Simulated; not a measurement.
Structure: COD 4302558, as refined from experiment and not relaxed.

Below is the log of a run of the program.

```
Ba: projections on atomic orbitals take those of the free atom 1s2 2s2 2p6 3s2 3p6 3d10 4s2 4p6 4d10 5s2 5p6 6s2, of charge +0.00 (hamiltonian.pseudopotentials.projection_atoms)
Al: projections on atomic orbitals take those of the free atom 1s2 2s2 2p6 3s2 3p1, of charge +0.00 (hamiltonian.pseudopotentials.projection_atoms)
Ge: projections on atomic orbitals take those of the free atom 1s2 2s2 2p6 3s2 3p6 3d10 4s2 4p2, of charge +0.00 (hamiltonian.pseudopotentials.projection_atoms)
H: projections on atomic orbitals take those of the free atom 1s1, of charge +0.00 (hamiltonian.pseudopotentials.projection_atoms)
LAPW: plane waves up to 8.848 Å⁻¹, error target 1.0e-3 eV per atom; small_component_spin mean_spin; H in spheres of 0.646 Å, 1 of its electrons in bands, Dirac shells []; Al in spheres of 1.079 Å, 11 of its electrons in bands, Dirac shells []; Ge in spheres of 1.265 Å, 22 of its electrons in bands, Dirac shells []; Ba in spheres of 1.265 Å, 28 of its electrons in bands, Dirac shells []
Engine: dft
Pseudopotentials: kind: all_electron
Pseudopotential: Ba, LAPW, valence charge 28, Koelling and Harmon's equation, gaussian nucleus
Pseudopotential: Al, LAPW, valence charge 11, Koelling and Harmon's equation, gaussian nucleus
Pseudopotential: Ge, LAPW, valence charge 22, Koelling and Harmon's equation, gaussian nucleus
Pseudopotential: H, LAPW, valence charge 1, Koelling and Harmon's equation, gaussian nucleus
Functional definition: PBEsol
  exchange = pbesol_x
  correlation = pbesol_c
Crystal: 4 atoms, lattice volume = 85.275 Å³
Basis set: ecut = 298.25303268580564 eV, 999 PW (Γ), exchange–correlation at level 2
Bands: 38, of which v1, the nominal top of the filled ones, is band 31 counted from 1 (30 counted from 0)
Symmetry: 6 space group operations
Space group: P3m1 (ITA 156), of the structure as read, at distance tolerance 4.4e-5 Å
k-points: 50 of 384 (time reversal used)
Non-local potential: Ba, projectors of the file, none
Non-local potential: Al, projectors of the file, none
Non-local potential: Ge, projectors of the file, none
Non-local potential: H, projectors of the file, none
Initial density: superposition of atomic densities (chi_scale 0.1, normalization cell, long waves kept (reshape's long-wave potential 0.00 eV rms))
Initial wavefunctions: plane waves of lowest kinetic energy (no species holds an atomic orbital)
Functional: x = pbesol(κ = 0.804, μ = 0.12345679012345678), c = pbesol(β = 0.046)
iter 1 solved again at ethr=2.18e-3 eV; its pass at ethr=1.00e-1 eV (dr2=1.35e0 eV) is discarded
SCF iter   1: F=—  HF=-284973.212618 eV  |F-HF|=—  |Δ(HF+E_count)|=         —  Δρ=3.47e-2  dr2=1.36e0  ethr=2.18e-3  ⟨swp⟩=2.0  Hψ=12644  notcnv=0
preconditioner: auto → Resta (q_TF=auto, 2.587 Å⁻¹)  ε∞=3.1  [insulator: Δε(μ)=1.040 eV  Ē_g=11.113 eV  σ=0.020 eV  W_gap=1.00  n_scr=22 (ndim 8)  ℏωp=16.1 eV  f_vac=0.000  D(μ)=0.00/eV (n_scr^D=0)  ε∞_Penn≈3.1]
SCF iter   2: F=—  HF=-284972.800106 eV  |F-HF|=—  |Δ(HF+E_count)|=   4.13e-1  Δρ=1.78e-2  dr2=3.80e-1  ethr=2.18e-3  ⟨swp⟩=3.0  Hψ=6120  notcnv=0
iter 3 solved again at ethr=1.21e-5 eV; its pass at ethr=6.13e-4 eV (dr2=7.50e-3 eV) is discarded
SCF iter   3: F=—  HF=-284972.694754 eV  |F-HF|=—  |Δ(HF+E_count)|=   1.05e-1  Δρ=2.88e-3  dr2=7.51e-3  ethr=1.21e-5  ⟨swp⟩=2.0  Hψ=10286  notcnv=0
SCF iter   4: F=—  HF=-284972.687484 eV  |F-HF|=—  |Δ(HF+E_count)|=         —  Δρ=1.77e-3  dr2=4.00e-3  ethr=1.21e-5  ⟨swp⟩=2.5  Hψ=5919  notcnv=0
the basis was enlarged: its passes take 111.4 KiB over the memory plan, 1 of 1 planned eigensolver slots
SCF iter   5: F=—  HF=-284972.686449 eV  |F-HF|=—  |Δ(HF+E_count)|=   1.03e-3  Δρ=7.87e-4  dr2=7.73e-4  ethr=6.46e-6  ⟨swp⟩=2.0  Hψ=5601  notcnv=0
SCF iter   6: F=—  HF=-284972.686322 eV  |F-HF|=—  |Δ(HF+E_count)|=   1.28e-4  Δρ=2.42e-4  dr2=7.82e-5  ethr=1.25e-6  ⟨swp⟩=2.0  Hψ=5560  notcnv=0
SCF iter   7: F=—  HF=-284972.686336 eV  |F-HF|=—  |Δ(HF+E_count)|=   1.42e-5  Δρ=4.68e-5  dr2=2.71e-6  ethr=1.26e-7  ⟨swp⟩=3.0  Hψ=5710  notcnv=0
SCF iter   8: F=—  HF=-284972.686336 eV  |F-HF|=—  |Δ(HF+E_count)|=   2.88e-7  Δρ=1.06e-5  dr2=1.51e-7  ethr=4.37e-9  ⟨swp⟩=3.0  Hψ=5665  notcnv=0
SCF iter   9: F=-284972.686336 eV  HF=-284972.686336 eV  |F-HF|=6.98e-10  |Δ(HF+E_count)|=   4.74e-8  Δρ=3.64e-6  dr2=1.36e-8  ethr=2.43e-10  ⟨swp⟩=3.0  Hψ=5710  notcnv=0
SCF 1 converged in 9 iterations: F = -284972.686336 eV  dr2 = 1.36e-8
NSCF: frozen V_eff on 113 k-points
SCF converged after 9 iterations
Free energy (F): -284972.686336 eV
Harris-Foulkes:  -284972.686336 eV  (|F-HF|=6.98e-10)
Internal energy: -284972.686336 eV  (E = F + TS)
E sigma→0 (E₀):  -284972.686336 eV
Fermi energy:    10.009179 eV
--- Per-component energies (eV) ---
  E_band       = -3716.176969
  E_kinetic    = 300652.982936
  E_xc         = -7937.701320
  E_electrostatic = -577687.967952  (all electrons and nuclei)
  E_smearing   = -0.000000  (= −TS)
  E_closure    = 0.000000  (closes the sum)
  E_atoms      = -284955.908655  (free atoms, spherical and without spin; not in F)
  Σ components = -284972.686336   (vs F -284972.686336, Δ=0.00e0)
  Basis errors (estimates in eV, not in F): energy 5.1e-4 per atom: plane waves 4.6e-4 (2.8e-4 summed), levels above the bands 2.0e-92, relativity 2.5e-8, radial functions 4.5e-5, core shells 1.7e-9; eigenvalues (radial functions only) 9.3e-6; not estimated: angular momenta, meshes, grids; target (lapw.basis_error) 1.0e-3; muffin-tin radii H 0.646 Å, Al 1.079 Å, Ge 1.265 Å, Ba 1.265 Å
--- Forces (eV/Å), atoms counted from 1 ---
  atom   1  Ba     0.00000000     0.00000000     0.00564445
  atom   2  Al     0.00000000    -0.00000000    -0.09133623
  atom   3  Ge    -0.00000000    -0.00000000    -0.05803241
  atom   4  H     -0.00000000     0.00000000     0.14371632
  max |Σ_I F_I| component: 7.87e-6 eV/Å
--- Stress (GPa, compression-positive) ---
       -1.133294       0.000000       0.000000
        0.000000      -1.133294      -0.000000
        0.000000      -0.000000      -1.303027
  P = ⅓ Tr σ = -1.1899 GPa (-11.899 kbar)
--- Band table (eV; the first three rows and the last of 50) ---
  k-point 0: bands = ["-227.0923", "-164.3123", "-164.3055", "-164.3055", "-152.3575", "-99.6708", "-99.6708", "-99.6491", "-92.8987", "-73.2392", "-73.2353", "-73.2353", "-73.2303", "-73.2303", "-54.5860", "-54.5722", "-54.5722", "-17.5526", "-13.6503", "-13.6503", "-13.6109", "-13.6109", "-13.6082", "-2.9404", "-2.5670", "-2.5670", "0.4060", "5.3996", "8.8961", "9.2414", "9.2414", "10.7830", "12.8977", "12.8977", "14.0010", "14.0010", "14.0753", "14.0753"]
  k-point 1: bands = ["-227.0923", "-164.3123", "-164.3055", "-164.3055", "-152.3575", "-99.6708", "-99.6708", "-99.6491", "-92.8987", "-73.2392", "-73.2353", "-73.2353", "-73.2303", "-73.2303", "-54.5860", "-54.5722", "-54.5722", "-17.5518", "-13.6502", "-13.6502", "-13.6110", "-13.6110", "-13.6081", "-3.0200", "-2.5649", "-2.5649", "0.6019", "5.1679", "9.0469", "9.3160", "9.3160", "10.8749", "12.3711", "12.3711", "13.3730", "13.3730", "13.4341", "15.0572"]
  k-point 2: bands = ["-227.0923", "-164.3123", "-164.3055", "-164.3055", "-152.3575", "-99.6708", "-99.6708", "-99.6491", "-92.8987", "-73.2392", "-73.2353", "-73.2353", "-73.2303", "-73.2303", "-54.5860", "-54.5722", "-54.5722", "-17.5501", "-13.6502", "-13.6502", "-13.6110", "-13.6110", "-13.6081", "-3.1634", "-2.5607", "-2.5607", "1.0180", "4.6855", "9.3972", "9.4895", "9.4895", "11.0294", "11.8071", "11.8071", "12.6507", "12.6507", "12.7743", "15.8779"]
  k-point 49: bands = ["-227.0923", "-164.3123", "-164.3055", "-164.3055", "-152.3575", "-99.6708", "-99.6708", "-99.6491", "-92.8987", "-73.2392", "-73.2353", "-73.2353", "-73.2303", "-73.2303", "-54.5860", "-54.5722", "-54.5722", "-17.4976", "-13.6496", "-13.6481", "-13.6119", "-13.6109", "-13.6059", "-3.1112", "-2.8911", "-2.8855", "2.0201", "3.9315", "6.6562", "7.5098", "9.1642", "12.8665", "13.0441", "14.1807", "14.4126", "14.4518", "14.8432", "15.2989"]
--- Löwdin populations: 4 sites ---
  site symbol       q [e]
     0     Ba     54.2224
     1     Al     13.1762
     2     Ge     32.9308
     3      H      1.3394
  spilling = 0.003248 (of n_electrons = 102.000000)
```

The cell and starting positions:

```
CELL_PARAMETERS angstrom
4.34484 0.00000 0.00000
-2.17242 3.76274 0.00000
0.00000 0.00000 5.21606
ATOMIC_POSITIONS crystal
Ba 0.00000 0.00000 0.00000
Al 0.66667 0.33333 0.53950
Ge 0.33333 0.66667 0.45510
H 0.66667 0.33333 0.87030
```

Parts of the input that the log doesn't repeat:

```yaml
  band_path:
    path:
      - [0.0, 0.0, 0.0]
      - [0.5, 0.0, 0.0]
      - [0.3333333333, 0.3333333333, 0.0]
      - [0.0, 0.0, 0.0]
      - [0.0, 0.0, 0.5]
      - [0.5, 0.0, 0.5]
      - [0.3333333333, 0.3333333333, 0.5]
      - [0.0, 0.0, 0.5]
      - [0.5, 0.0, 0.5]
    npoints: 14
output:
  forces: true
  stress: true
  eigenvalues: true
  populations: true
  dos: { projected: true, de: 0.2, e_range: [-14, 8] }
```

Write the input that produced this log.


```yaml
crystal:
  lattice:
    - [4.3448392139, 0.0, 0.0]
    - [-2.172419607, 3.7627411346, 0.0]
    - [0.0, 0.0, 5.21606]
  atoms:
    - { symbol: Ba, position: [0.0, 0.0, 0.0] }
    - { symbol: Al, position: [0.6666666667, 0.3333333333, 0.5395] }
    - { symbol: Ge, position: [0.3333333333, 0.6666666667, 0.4551] }
    - { symbol: H, position: [0.6666666667, 0.3333333333, 0.8703] }
kpoints:
  mp_grid: { grid: [8, 8, 6] }
  band_path:
    path:
      - [0.0, 0.0, 0.0]
      - [0.5, 0.0, 0.0]
      - [0.3333333333, 0.3333333333, 0.0]
      - [0.0, 0.0, 0.0]
      - [0.0, 0.0, 0.5]
      - [0.5, 0.0, 0.5]
      - [0.3333333333, 0.3333333333, 0.5]
      - [0.0, 0.0, 0.5]
      - [0.5, 0.0, 0.5]
    npoints: 14
scf:
  occupations: { method: fermi_dirac, width: 0.02 }
hamiltonian:
  xc: pbesol
  pseudopotentials: { kind: all_electron, lapw: { basis_error: 0.001 } }
output:
  forces: true
  stress: true
  eigenvalues: true
  populations: true
  dos: { projected: true, de: 0.2, e_range: [-14, 8] }
```
This is the input that was run; digits and keys that the log doesn't show could differ in an equivalent one.

Cost: the run behind this (4 atoms in its input) took 49 s (wall time) on one thread of Intel Xeon 6975P-C (Granite Rapids), with a peak memory of 0.55 GiB. Launch command: `dft run input.yaml --threads 1 --pin off --max-ram 4096MiB --backend cpu --events-out ev --progress --plain --runs-dir out`. The host was shared with other jobs. The program was a development build.
